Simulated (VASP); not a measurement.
# MoH2O4 (P-1) in VASP: electric field gradients with PBE

Aim: the electric field gradients of MoH2O4 with PBE.

All numbers are computed with VASP 6.6.1; they aren't measurements. Logs are shortened: lines on timing, memory, paths and dates and some standing lists are left out, and cuts for length are marked.

### Step 1. The structure

The typed cell holds 14 atoms: a = 3.691 Å, b = 6.462 Å, c = 7.434 Å, α = 64.57°, β = 80.15°, γ = 76.46°.

The cell comes from a database or a generator and needn't be the stable form of this composition.

### Step 2. Electric field gradients, PBE

Contents of INCAR:

```
  PREC = Accurate
  ENCUT = 520
  EDIFF = 1E-8
  ISMEAR = -1
  SIGMA = 0.02
  LREAL = False
  LASPH = True
  NELM = 100
  ALGO = Fast
  ISIF = 2
  LWAVE = False
  LCHARG = False
  GGA = PE
  LEFG = True
  NBANDS = 53
```

Contents of KPOINTS:

```
Automatic mesh
0
Gamma
  6 4 3
```

Contents of POSCAR:

```
MoH2O4
1.0
    3.6911072660      0.0000000000      0.0000000000
    1.5130074989      6.2822631364      0.0000000000
    1.2716259811      2.9775861539      6.6918578146
H Mo O
4 2 8
Direct
    0.4831388200      0.7292344400      0.8174688600
    0.5168611800      0.2707655600      0.1825311400
    0.2318842700      0.1779121500      0.3661603800
    0.7681157300      0.8220878500      0.6338396200
    0.2546471400      0.6622908600      0.2927669000
    0.7453528600      0.3377091400      0.7072331000
    0.3163087800      0.7568461900      0.0404946900
    0.6836912200      0.2431538100      0.9595053100
    0.2349702600      0.4303562700      0.6298050300
    0.7650297400      0.5696437300      0.3701949700
    0.1293566700      0.9109516900      0.3304062800
    0.8706433300      0.0890483100      0.6695937200
    0.3955198100      0.2925324600      0.3029627800
    0.6044801900      0.7074675400      0.6970372200
```

Potentials or basis: VASP PAW PBE potentials, release 64 (H, Mo_sv, O).

Command:

```bash
$ cat potpaw_PBE.64/H/POTCAR potpaw_PBE.64/Mo_sv/POTCAR potpaw_PBE.64/O/POTCAR > POTCAR
$ mpirun -np 1 vasp_std > vasp.out
```

OUTCAR:

```text
PREC = Accurate
   ENCUT = 520
   EDIFF = 1E-8
   ISMEAR = -1
   LREAL = False
   LASPH = True
   NELM = 100
   ISIF = 2
   GGA = PE

 ion  position               nearest neighbor table
   1  0.483  0.729  0.817-  14 0.98
   2  0.517  0.271  0.183-  13 0.98
   3  0.232  0.178  0.366-  13 0.97
   4  0.768  0.822  0.634-  14 0.97
   5  0.255  0.662  0.293-  11 1.69   7 1.70  10 1.95  10 1.95  13 2.29   9 2.30   6 3.43   6 3.43

   6  0.745  0.338  0.707-  12 1.69   8 1.70   9 1.95   9 1.95  14 2.29  10 2.30   5 3.43   5 3.43

   7  0.316  0.757  0.040-   5 1.70
   8  0.684  0.243  0.960-   6 1.70
   9  0.235  0.430  0.630-   6 1.95   6 1.95   5 2.30
  10  0.765  0.570  0.370-   5 1.95   5 1.95   6 2.30
  11  0.129  0.911  0.330-   5 1.69
  12  0.871  0.089  0.670-   6 1.69
  13  0.396  0.293  0.303-   3 0.97   2 0.98   5 2.29
  14  0.604  0.707  0.697-   4 0.97   1 0.98   6 2.29

  LATTYP: Found a triclinic cell.
 ALAT       =     3.6911072660
 B/A-ratio  =     3.0715360425
 C/A-ratio  =     1.8013920881
 COS(alpha) =     0.0018962768
 COS(beta)  =     0.3275765852
 COS(gamma) =     0.7633023596

  Lattice vectors:

 A1 = (   3.6911072660,   0.0000000000,   0.0000000000)
 A2 = (   8.6538405131,   2.9775861539,   6.6918578146)
 A3 = (   2.1780997671,  -6.2822631364,   0.0000000000)

Analysis of symmetry for initial positions (statically):
=====================================================================
 Subroutine PRICEL returns:
 Original cell was already a primitive cell.

 Routine SETGRP: Setting up the symmetry group for a
 triclinic supercell.

 Subroutine GETGRP returns: Found  2 space group operations
 (whereof  2 operations were pure point group operations)
 out of a pool of  2 trial point group operations.

The static configuration has the point symmetry S_2 .

Analysis of symmetry for dynamics (positions and initial velocities):
=====================================================================
 Subroutine PRICEL returns:
 Original cell was already a primitive cell.

 Routine SETGRP: Setting up the symmetry group for a
[... 1527 lines left out ...]
     1.271625981  2.977586154  6.691857815     0.000000000  0.000000000  0.149435333

 POSITION                                       TOTAL-FORCE (eV/Angst)
 -----------------------------------------------------------------------------------
      3.92617      7.01533      5.47039        -0.100068      0.197278      0.325974
      2.54957      2.24452      1.22147         0.100068     -0.197278     -0.325974
      1.59071      2.20797      2.45029        -0.263644     -0.201793      0.134277
      4.88503      7.05188      4.24156         0.263644      0.201793     -0.134277
      2.31427      5.03242      1.95915        -0.025157     -0.636078      0.523101
      4.16147      4.22743      4.73270         0.025157      0.636078     -0.523101
      2.36414      4.87528      0.27098         0.023224     -0.091986     -0.843267
      4.11160      4.38457      6.42087        -0.023224      0.091986      0.843267
      2.31931      4.57891      4.21457        -0.005235      0.030920      0.035753
      4.15643      4.68094      2.47729         0.005235     -0.030920     -0.035753
      2.27590      6.70665      2.21103        -0.017359      0.885345      0.115156
      4.19984      2.55320      4.48083         0.017359     -0.885345     -0.115156
      2.28777      2.73986      2.02738         0.159589      0.258070      0.120803
      4.18798      6.51999      4.66447        -0.159589     -0.258070     -0.120803
 -----------------------------------------------------------------------------------
    total drift:                                0.000000      0.000000      0.000000

  FREE ENERGIE OF THE ION-ELECTRON SYSTEM (eV)
  ---------------------------------------------------
  free  energy   TOTEN  =       -96.5816656369 eV

  energy  without entropy=      -96.5816656369  energy(sigma->0) =      -96.58166564

 Electric field gradients (V/A^2)
---------------------------------------------------------------------
 ion       V_xx      V_yy      V_zz      V_xy      V_xz      V_yz
---------------------------------------------------------------------
   1     -13.787    -3.933    17.719    -5.447   -13.734    21.180
   2     -13.787    -3.933    17.719    -5.447   -13.734    21.180
   3       9.721    -2.541    -7.181    22.380   -20.351   -12.491
   4       9.721    -2.541    -7.181    22.380   -20.351   -12.491
   5       4.201   -16.406    12.205     5.328    11.972   -59.564
   6       4.201   -16.406    12.205     5.328    11.972   -59.564
   7      50.703   -31.869   -18.834     0.688     2.787     7.303
   8      50.703   -31.869   -18.834     0.688     2.787     7.303
   9      62.878   -57.866    -5.012    -0.026     1.377   -13.333
  10      62.878   -57.866    -5.012    -0.026     1.377   -13.333
  11      48.950   -27.185   -21.765     5.132     4.066     0.550
  12      48.950   -27.185   -21.765     5.132     4.066     0.550
  13     -29.191     5.203    23.988    51.288  -114.702    30.220
  14     -29.191     5.203    23.988    51.288  -114.702    30.220
---------------------------------------------------------------------

 Electric field gradients after diagonalization (V/A^2)
 (convention: |V_zz| > |V_xx| > |V_yy|)
----------------------------------------------------------------------
 ion       V_xx      V_yy      V_zz     asymmetry (V_yy - V_xx)/ V_zz
----------------------------------------------------------------------
   1     -20.009   -15.023    35.032       0.142
   2     -20.009   -15.023    35.032       0.142
   3     -21.665   -17.368    39.033       0.110
   4     -21.665   -17.368    39.033       0.110
   5      59.840     5.461   -65.301       0.833
   6      59.840     5.461   -65.301       0.833
   7     -35.143   -15.684    50.827       0.383
   8     -35.143   -15.684    50.827       0.383
   9     -61.040    -1.867    62.906       0.941
  10     -61.040    -1.867    62.906       0.941
  11     -27.543   -21.986    49.529       0.112
  12     -27.543   -21.986    49.529       0.112
  13     115.852    27.872  -143.724       0.612
  14     115.852    27.872  -143.724       0.612
----------------------------------------------------------------------

           NMR quadrupolar parameters

 Cq : quadrupolar parameter    Cq=e*Q*V_zz/h
 eta: asymmetry parameters     (V_yy - V_xx)/ V_zz
 Q  : nuclear electric quadrupole moment in mb (millibarn)
----------------------------------------------------------------------
 ion       Cq(MHz)       eta       Q (mb)
----------------------------------------------------------------------
   1       0.085       0.142       1.000
   2       0.085       0.142       1.000
   3       0.094       0.110       1.000
   4       0.094       0.110       1.000
   5      -0.158       0.833       1.000
   6      -0.158       0.833       1.000
   7       0.123       0.383       1.000
   8       0.123       0.383       1.000
   9       0.152       0.941       1.000
  10       0.152       0.941       1.000
  11       0.120       0.112       1.000
  12       0.120       0.112       1.000
  13      -0.348       0.612       1.000
  14      -0.348       0.612       1.000
----------------------------------------------------------------------
```

It took 6.3 min on 1 thread of Intel Xeon Platinum 8488C (Sapphire Rapids), shared host; peak memory 0.41 GiB.

Results:

```yaml
Free_energy: -96.5817 eV
Pressure: 5.2 GPa
Largest_force: 0.893 eV/Å
Band_gap_on_the_k_mesh: 3.22 eV, indirect (least direct gap 3.26 eV)
```

Forces in eV/Å, atoms in the order of the input:
```
H   -0.100  0.197  0.326
H    0.100 -0.197 -0.326
H   -0.264 -0.202  0.134
H    0.264  0.202 -0.134
Mo  -0.025 -0.636  0.523
Mo   0.025  0.636 -0.523
O    0.023 -0.092 -0.843
O   -0.023  0.092  0.843
O   -0.005  0.031  0.036
O    0.005 -0.031 -0.036
O   -0.017  0.885  0.115
O    0.017 -0.885 -0.115
O    0.160  0.258  0.121
O   -0.160 -0.258 -0.121
```

Stress tensor (GPa, compression positive):
```
 3.77  0.06 -0.57
 0.06  5.84  0.71
-0.57  0.71  6.04
```

Levels at points of the mesh, in eV from the valence-band top:
```
           k point  band 37  band 38  band 39  band 40  band 41  band 42  band 43  band 44
(0.00, 0.00, 0.00)    -0.69    -0.38    -0.36    -0.10     3.39     3.52     4.46     4.54
(0.50, 0.00, 0.00)    -0.57    -0.35    -0.05    -0.04     3.27     3.33     3.96     4.12
(0.00, 0.50, 0.00)    -0.81    -0.58    -0.22    -0.11     3.52     3.58     4.24     4.56
(0.50, 0.50, 0.00)    -0.42    -0.39    -0.32    -0.13     3.22     3.34     4.02     4.20
```

Electric field gradients, principal values (V/Å²):
```tsv
atom	Vxx	Vyy	Vzz
1 H	-15.023	-20.009	35.032
2 H	-15.023	-20.009	35.032
3 H	-17.368	-21.665	39.033
4 H	-17.368	-21.665	39.033
5 Mo	5.461	59.840	-65.301
6 Mo	5.461	59.840	-65.301
7 O	-15.684	-35.143	50.827
8 O	-15.684	-35.143	50.827
9 O	-1.867	-61.040	62.906
10 O	-1.867	-61.040	62.906
11 O	-21.986	-27.543	49.529
12 O	-21.986	-27.543	49.529
13 O	27.872	115.852	-143.724
14 O	27.872	115.852	-143.724
```

Caveat: an odd mesh through Γ misses points on the zone boundary, where band edges often lie.
